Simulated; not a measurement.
Two inputs for NbI5

Cell: a Materials Project structure (computed, not necessarily an observed phase), taken as it stands.

Space group P2_1/c (No. 14); a = 10.8456, b = 6.6569, c = 14.5080 Å, β = 108.03°.

```
site  Wyckoff  site symmetry       x       y       z
  Nb       4e              1  0.7810  0.4798  0.6863
  I5       4e              1  0.9989  0.2742  0.6676
  I9       4e              1  0.8117  0.2820  0.8546
 I13       4e              1  0.6068  0.2424  0.5719
 I17       4e              1  0.3821  0.2439  0.7686
 I21       4e              1  0.1912  0.2328  0.9529
```

One atom of each set is listed.

Reference run. Level of theory: DFT, PBE, plane waves and PAW, scalar-relativistic, 420 eV cutoff, Γ-centred 3×4×2 k-points, Fermi–Dirac smearing 0.02 eV.

Problem. The input is changed as follows: `scf.occupations.width`: 0.02 → not typed; `scf.occupations.method`: fermi_dirac → tetrahedron. What happens to V_zz (10²¹ V/m²) and η?

Solution. 

| site | V_zz reference | η reference | V_zz changed | η changed |
| --- | --- | --- | --- | --- |
| Nb | 7.81 | 0.67 | 7.81 | 0.67 |
| I5 | 35.6 | 0.35 | 35.6 | 0.35 |
| I9 | 24.2 | 0.17 | 24.2 | 0.17 |
| I13 | 24.7 | 0.18 | 24.7 | 0.18 |
| I17 | 29.5 | 0.46 | 29.5 | 0.46 |
| I21 | 25.5 | 0.13 | 25.5 | 0.13 |

All printed values agree. The gap of 0.9 eV is far wider than the smearing, so the levels stay full or empty whatever the smearing's form; with a small gap this would fail. SCF iterations: 9 and 8. New warnings: band table not solved further, tetrahedron derivatives may miss energy slope.

On the reference run: Without spin–orbit coupling the gradients at and beside I can be off by some per cent, at some sites by more.

Of two timed runs behind this (inputs of 24 atoms), the shorter took 3.6 min of wall time and the longer 4.7 min, on one thread of Intel Xeon Platinum 8259CL (Skylake/Cascade Lake). Launch command: `dft run input.yaml --threads 1 --pin off --max-ram 3072MiB --backend cpu --events-out ev --progress --plain --runs-dir out`. The hosts were shared, and the program was a development build.
